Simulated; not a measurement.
Crystal: NiO2.

```
Ni O
1.0
     1.40213    0.80952    6.97429
    -1.40213    0.80952    6.97429
     0.00000   -1.61904    6.97429
Ni O
1 2
Direct
  0.00000 0.00000 0.00000
  0.37879 0.37879 0.37879
  0.62121 0.62121 0.62121
```

The cell comes from a database or a generator and needn't be the stable form of this composition.

```yaml
Program: an electronic-structure code
Task: single point
Functional: PBE
Potentials_or_basis: built-in PAW
Cutoff: "420 eV (not typed: the program's choice for these potentials)"
k_mesh: 11 × 11 × 11
Occupations: fermi-dirac, width 0.05 eV
Spin: collinear spin, ferromagnetic start
Starting_moments: "[1.0, 0.0, 0.0] μB"
```

On this cell: pressure 0.9 GPa; largest force 0.029 eV/Å; net moment 0.00 μB per cell; band gap on the k mesh 1.32 eV, indirect (least direct gap 1.58 eV).

The same run follows on a disturbed copy (atoms moved at random, drawn with an rms of 0.05 Å):

```
CELL_PARAMETERS angstrom
1.40213 0.80952 6.97429
-1.40213 0.80952 6.97429
0.00000 -1.61904 6.97429
ATOMIC_POSITIONS crystal
Ni 0.99275 0.01560 0.99913
O 0.39311 0.37454 0.36682
O 0.61628 0.61264 0.62992
```

Question: What does the disturbed cell give?

Answer: The energy moves by +43.4 meV/atom; pressure 0.8 GPa; largest force 2.645 eV/Å; net moment 0.00 μB per cell; band gap on the k mesh 1.17 eV, indirect (least direct gap 1.38 eV).

Forces on the atoms (eV/Å):
```
Ni   1.218  0.010 -2.348
O   -0.876 -0.358  1.091
O   -0.341  0.348  1.257
```

Stress tensor (GPa, compression positive):
```
 2.63  0.85 -1.42
 0.85  0.96 -2.29
-1.42 -2.29 -1.17
```

Caveats: odd divisions of the mesh miss points on the zone boundary, where band edges often lie, so the gap on the mesh can be too wide; the starting moments weren't kept.

A k mesh can miss the band edges.

Run times: of two timed runs behind this (PBE single point; inputs of 3 atoms), the shorter needed 16 s of wall time and the longer 2.1 min, on one thread of Intel Xeon at 2.3 GHz. Launch command: `dft run input.yaml --threads 1 --pin off --max-ram 3584MiB --backend cpu --events-out ev --progress --plain --runs-dir out`. The hosts were shared, so the times are rough. The program was a development build.
